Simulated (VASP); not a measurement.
The system is ZrPbO3.

```
Pb Zr O
1.0
     4.20893    0.00000    0.00000
     0.00000    4.20893    0.00000
     0.00000    0.00000    4.20893
Pb Zr O
1 1 3
Direct
  0.50000 0.50000 0.50000
  0.00000 0.00000 0.00000
  0.00000 0.50000 0.00000
  0.00000 0.00000 0.50000
  0.50000 0.00000 0.00000
```

The cell is a database's computed one.

```yaml
Program: VASP 6.6.1
Task: relaxation of cell and atoms
Functional: LDA
Potentials_or_basis: VASP PAW LDA potentials, release 64 (Pb_d, Zr_sv, O)
Cutoff: 600 eV
k_mesh: 6 × 6 × 6
Occupations: gaussian, width 0.02 eV
Spin: no spin polarisation
```

At the start: pressure -10.9 GPa; volume 14.91 Å³/atom.

**Question.** How do energy, volume and symmetry change on relaxing?

**Answer.** Over 4 steps the energy falls by 36.9 meV/atom and the volume is 13.89 Å³/atom (-6.8 %); space group Pm-3m (No. 221, to 0.05 Å).

Step by step:
```
step  energy change (eV)  largest force (eV/Å)  pressure (GPa)  volume (Å³)
   1              0.0000                0.0000          -10.94        74.56
   2              0.0878                0.0000           17.42        64.10
   3             -0.1845                0.0000           -0.22        69.57
   4             -0.1846                0.0000            0.03        69.47
```

Final structure:
```cif
data_structure
_symmetry_space_group_name_H-M 'P 1'
_symmetry_Int_Tables_number 1
_cell_length_a 4.1109
_cell_length_b 4.1109
_cell_length_c 4.1109
_cell_angle_alpha 90.000
_cell_angle_beta 90.000
_cell_angle_gamma 90.000
_cell_volume 69.47
loop_
_atom_site_label
_atom_site_type_symbol
_atom_site_fract_x
_atom_site_fract_y
_atom_site_fract_z
_atom_site_occupancy
Pb1 Pb 0.50000 0.50000 0.50000 1
Zr1 Zr 0.00000 0.00000 0.00000 1
O1 O 0.00000 0.50000 0.00000 1
O2 O 0.00000 0.00000 0.50000 1
O3 O 0.50000 0.00000 0.00000 1
```

The LDA cell relaxation behind this (5 atoms in its input) took 2.1 min of wall time on 2 MPI ranks of AMD EPYC 7R43 (Zen 3). Launch command: `mpirun -np 2 vasp_std > vasp.out`. The host was shared with other jobs, which can slow a run.
